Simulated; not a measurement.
# LaCoO3 (P-1): single point with PBE

Aim: the single point of LaCoO3 with PBE.

All numbers are computed with an electronic-structure code; they aren't measurements. Logs are shortened: lines on timing, memory, paths and dates and some standing lists are left out, and cuts for length are marked.

### Step 1. The cell of the first run

The typed cell holds 10 atoms: a = 5.310 Å, b = 5.374 Å, c = 5.342 Å, α = 61.96°, β = 60.02°, γ = 61.00°.

### Step 2. Single point, PBE, collinear spin, ferromagnetic start (strained by -4 %)

input.yaml

```yaml
crystal:
  lattice:
    - [2.6793652009, 1.5107900164, 4.3284811391]
    - [-2.7419653337, 1.619216627, 4.3284811391]
    - [0.0626001329, -3.1300066435, 4.3284811391]
  atoms:
    - { symbol: La, position: [0.75, 0.75, 0.75] }
    - { symbol: La, position: [0.25, 0.25, 0.25] }
    - { symbol: Co, position: [0.5, 0.5, 0.5], spin: 2.0 }
    - { symbol: Co, position: [0.0, 0.0, 0.0], spin: 2.0 }
    - { symbol: O, position: [0.69785, 0.25, 0.80215] }
    - { symbol: O, position: [0.25, 0.80215, 0.69785] }
    - { symbol: O, position: [0.80215, 0.69785, 0.25] }
    - { symbol: O, position: [0.30215, 0.75, 0.19785] }
    - { symbol: O, position: [0.75, 0.19785, 0.30215] }
    - { symbol: O, position: [0.19785, 0.30215, 0.75] }
hamiltonian:
  xc: pbe
  pseudopotentials: { kind: paw, paw: { folder: soft_1 } }
magnetization:
  spin_polarized: true
kpoints:
  mp_grid: { grid: [5, 5, 5] }
scf:
  occupations: { method: fermi_dirac, width: 0.05 }
output:
  forces: true
  stress: true
  eigenvalues: true
  write_density: true
  write_potential: true
  elf: true
  volumetric_format: npy
```

Potentials or basis: built-in PAW soft_1.

Command:

```sh
> dft run input.yaml --threads 4 --pin off --max-ram 11264MiB --backend cpu --events-out ev --progress --plain --runs-dir out
```

The program printed:

```text
Warning: RAYON_NUM_THREADS=4 ignored (pool sized by the plan → 4); use --threads N
Engine: dft, aarch64-unknown-linux-gnu
Pseudopotentials: kind: paw
Pseudopotential: La, paw, valence charge 11, recommended cutoff 420 eV (normal), <dir>
Pseudopotential: Co, paw, valence charge 17, recommended cutoff 420 eV (normal), <dir>
Pseudopotential: O, paw, valence charge 6, recommended cutoff 420 eV (normal), <dir>
Functional definition: PBE
  parameter kappa = 0.804
  parameter beta = 0.06672455060314922
  exchange = pbe_x(kappa = kappa, mu = beta*pi^2/3)
  correlation = pbe_c(beta = beta)
Crystal: 10 atoms, lattice volume = 110.130 Å³
Basis set: ecut = 420 eV, 2145 PW (Γ), exchange–correlation on 72×72×72 points (8 copies of the dense FFT grid, shifted against one another)
Bands: 58, of which v1, the nominal top of the filled ones, is band 46 counted from 1 (45 counted from 0)
Symmetry: 2 space group operations
Space group: P-1 (ITA 2), of the structure as read, at distance tolerance 4.8e-5 Å
Magnetic group: BNS 2.4 (UNI 4), of the structure as read, at distance tolerance 4.8e-5 Å
k-points: 63 of 125
Non-local potential: La, projectors of the file, l = 0: 3, l = 1: 2, l = 2: 2, l = 3: 3
Non-local potential: Co, projectors of the file, l = 0: 3, l = 1: 2, l = 2: 3, l = 3: 1
Non-local potential: O, projectors of the file, l = 0: 2, l = 1: 2, l = 2: 1
PAW form: soft (Blöchl's): semilocal exchange-correlation on the pseudo side does not see the compensation charge
PAW one-centre angular grid: La, 590 points (default); XC on 64 Gauss nodes
PAW one-centre angular grid: Co, 590 points (default); XC on 64 Gauss nodes
PAW one-centre angular grid: O, 110 points (default); XC on 64 Gauss nodes
Initial density: superposition of atomic densities (chi_scale 0.1, normalization cell, long waves kept (reshape's long-wave potential 0.00 eV rms))
Starting moments: Σ|m| = 4 μB on 2 of 10 sites
Initial wavefunctions: pseudopotential atomic-orbital guess
Functional: x = pbe(κ = 0.804, μ = 0.2195149727645171), c = pbe(β = 0.06672455060314922)
SCF iter   1: F=—  HF=-26162.877390 eV  |F-HF|=—  |Δ(HF+E_count)|=         —  Δρ=6.00e-2 (↑3.52e-2 ↓6.00e-2)  dr2=5.16e0  dr2_m=7.60e-1  M=2.938 μB ∫|m|=3.025 μB  β_m=0.30  ethr=3.10e-3  ⟨swp⟩=4.2  Hψ=23560  notcnv=0
Mixer restart at iter 1: flushing history
preconditioner: auto → Kerker (q_TF=auto, 2.648 Å⁻¹)  [metal: Δε(μ)=0.002 eV  Ē_g=9.618 eV  σ=0.050 eV  W_gap=0.01  n_scr=26 (ndim 8)  ℏωp=30.0 eV  f_vac=0.000  D(μ)=9.95/eV (n_scr^D=122)]
spin=Collinear: Kerker preconditioning applied to the charge; magnetization (m = ρ↑ − ρ↓) channel mixes plain (no charge-response kernel on spin).
[... 28 lines left out ...]
E sigma→0 (E₀):  -26164.739624 eV
Entropy (-TS):   -0.059401 eV (-5.940 meV/atom)
Fermi energy:    13.974563 eV
--- Per-component energies (eV) ---
  E_band       = -483.361858
  E_kinetic    = 1971.040663
  E_local      = -9429.071331  (includes V_loc(G=0)·N_el)
  E_nonlocal   = 1358.476521
  E_hartree    = 4102.063521
  E_xc         = -903.238113
  E_vxc        = -1080.497525  (∫ρ·V_xc dr)
  E_paw        = -14949.024642  (= ΣΔE_a)
  E_vpaw       = -1507.441673  (= ΣTr[D̂ρ^β])
  E_aug_tail   = 0.004587  (compensation charges beyond the density's cutoff)
  E_ewald      = -8314.961130
  E_smearing   = -0.059401  (= −TS)
  E_closure    = -0.000000  (closes the sum)
  Σ components = -26164.769324   (vs F -26164.769324, Δ=0.00e0)
--- Forces (eV/Å), atoms counted from 1 ---
  atom   1  La     0.01713123     0.22836616    -0.00005679
  atom   2  La    -0.01713123    -0.22836616     0.00005679
  atom   3  Co     0.00000000     0.00000000     0.00000000
  atom   4  Co     0.00000000     0.00000000     0.00000000
  atom   5  O      0.01517213     0.08269335    -0.02030422
  atom   6  O     -0.07800485     0.19118367    -0.03274016
  atom   7  O      0.08949366     0.05662445     0.05270639
  atom   8  O     -0.01517213    -0.08269335     0.02030422
  atom   9  O      0.07800485    -0.19118367     0.03274016
  atom  10  O     -0.08949366    -0.05662445    -0.05270639
  max |Σ_I F_I| component: 0.00e0 eV/Å
--- Stress (GPa, compression-positive) ---
        5.698874       3.428708       0.557720
        3.428699       5.825370       0.065923
        0.557719       0.065923       5.485549
  P = ⅓ Tr σ = 5.6699 GPa (56.699 kbar)
--- Band table (eV; the first three rows and the last of 126) ---
  k-point 0 ↑: bands = ["-81.9439", "-81.9420", "-45.3126", "-45.2940", "-45.2516", "-45.2233", "-45.1303", "-45.1153", "-17.4231", "-17.1723", "-5.2125", "-4.3557", "-4.2923", "-4.2138", "-4.2042", "-4.0338", "-1.6290", "-1.2445", "-1.2318", "-1.0085", "-0.8415", "-0.8298", "6.4393", "8.0570", "8.2236", "8.9215", "9.0697", "9.1549", "9.2317", "9.3229", "9.4405", "10.8389", "11.0738", "11.0992", "11.3879", "11.5196", "11.5897", "11.9419", "11.9756", "12.1244", "12.1783", "12.2894", "12.4285", "13.0393", "13.0841", "13.6105", "13.7705", "13.8154", "16.6530", "16.8670", "16.8738", "17.0302", "17.4687", "17.5245", "17.5424", "17.6300", "17.7662", "17.7942"]
  k-point 1 ↑: bands = ["-81.9439", "-81.9420", "-45.3126", "-45.2940", "-45.2516", "-45.2233", "-45.1303", "-45.1153", "-17.3960", "-17.1933", "-5.3219", "-4.6767", "-4.3731", "-4.2599", "-4.1424", "-4.0115", "-1.4700", "-1.2587", "-0.8929", "-0.8246", "-0.7597", "-0.6035", "6.7210", "8.1450", "8.2982", "8.5230", "8.8483", "8.9585", "9.1116", "9.2749", "9.3392", "10.2258", "10.3278", "11.1016", "11.1704", "11.4841", "11.5048", "11.7601", "11.9946", "12.0741", "12.3023", "12.3571", "12.4505", "13.4619", "13.4881", "13.5585", "13.7141", "13.8149", "16.3005", "16.4995", "17.1034", "17.2105", "17.4604", "17.5017", "17.5349", "17.6427", "17.7245", "17.7521"]
  k-point 2 ↑: bands = ["-81.9439", "-81.9420", "-45.3126", "-45.2940", "-45.2516", "-45.2233", "-45.1303", "-45.1153", "-17.3284", "-17.2511", "-5.3880", "-5.1577", "-4.4125", "-4.3735", "-4.1156", "-4.0229", "-1.2192", "-1.1562", "-0.7019", "-0.6180", "-0.3244", "-0.2368", "7.2413", "7.7162", "8.3788", "8.4838", "8.6759", "8.7617", "8.8146", "9.2222", "9.3214", "9.6036", "9.6551", "9.9111", "11.0398", "11.2199", "11.4194", "11.5702", "11.9095", "11.9262", "12.6705", "12.7550", "12.8496", "13.1209", "13.2554", "13.3410", "14.5550", "14.6819", "15.5219", "15.6851", "17.3511", "17.3965", "17.4555", "17.4691", "17.5552", "17.6401", "17.6599", "17.6880"]
  k-point 62 ↓: bands = ["-80.9554", "-80.9549", "-44.3229", "-44.2988", "-44.2835", "-44.2353", "-44.2224", "-44.1969", "-17.2947", "-17.2684", "-5.3576", "-5.3238", "-4.6932", "-4.2467", "-4.0688", "-3.9131", "-0.9978", "-0.8310", "-0.7905", "-0.3161", "-0.2108", "-0.1994", "7.3862", "7.6049", "8.5424", "8.7173", "8.7851", "8.8905", "8.9900", "9.0294", "9.5273", "9.6995", "10.1234", "10.1397", "10.9009", "11.1992", "11.2824", "11.3259", "11.5783", "12.0058", "13.4029", "13.5492", "13.6407", "13.7083", "13.8063", "13.9328", "15.0332", "15.2242", "16.1460", "16.2921", "17.4118", "17.4191", "17.4989", "17.5491", "17.6210", "17.6291", "17.6732", "17.6769"]
```

v_z.tsv:

```text
# z_ang	v_es[eV]	v_tot_up[eV]	v_tot_dn[eV]
# format = dft-planar-average/11
# xc	pbe
# density_cutoff_ev	1680
# datasets	La=:simpson_from_first_knot:soft	Co=:simpson_from_first_knot:soft	O=:simpson_from_first_knot:soft
# lattice	2.679365201	1.510790016	4.328481139
# lattice	-2.741965334	1.619216627	4.328481139
# lattice	0.062600133	-3.130006643	4.328481139
# sites	10
# site	57	0.000000000	-0.000000000	9.739082563
# site	57	0.000000000	-0.000000000	3.246360854
# site	27	0.000000000	-0.000000000	6.492721709
# site	27	0.000000000	0.000000000	0.000000000
# site	8	1.234518369	-1.051625859	7.574841993
# site	8	-1.485940689	-0.507723015	7.574841993
# site	8	0.251422321	1.559348874	7.574841993
# site	8	-1.234518369	1.051625859	5.410601424
# site	8	1.485940690	0.507723015	5.410601424
# site	8	-0.251422321	-1.559348874	5.410601424
0.000000	9.301233e0	-8.403507e-1	-8.089012e-1
0.148388	9.153918e0	-1.106818e0	-1.067966e0
0.296776	8.578099e0	-2.017788e0	-1.963594e0
0.445164	7.706877e0	-3.394296e0	-3.330607e0
0.593552	6.768095e0	-4.929887e0	-4.871575e0
0.741940	5.917148e0	-6.378348e0	-6.337335e0
[... 28 lines left out ...]
5.045191	8.578099e0	-2.017788e0	-1.963594e0
5.193579	9.153918e0	-1.106818e0	-1.067966e0
```

Run time: 47 s. Hardware: 4 threads of Arm Neoverse V1, shared host; peak memory 0.89 GiB.

What came out:

```
Free energy            : -26164.7693 eV
Pressure               : 5.7 GPa
Largest force          : 0.229 eV/Å
Band gap on the k mesh : none (metal or under the smearing width)
Net moment             : 1.80 μB per cell
Absolute moment        : 1.97 μB per cell
Site moments           : La +0.00; Co +0.76; O +0.01, +0.04, +0.02 μB
```

Forces in eV/Å, atoms in the order of the input:
```
La   0.017  0.228  0.000
La  -0.017 -0.228  0.000
Co   0.000  0.000  0.000
Co   0.000  0.000  0.000
O    0.015  0.083 -0.020
O   -0.078  0.191 -0.033
O    0.089  0.057  0.053
O   -0.015 -0.083  0.020
O    0.078 -0.191  0.033
O   -0.089 -0.057 -0.053
```

Caveat: the magnetic or orbital state may not be the lowest; the pressure holds a Pulay correction of +0.4 GPa for the finite cutoff; semilocal functionals often make such compounds metallic where correlation or magnetic order opens a gap, which also shifts bond lengths.
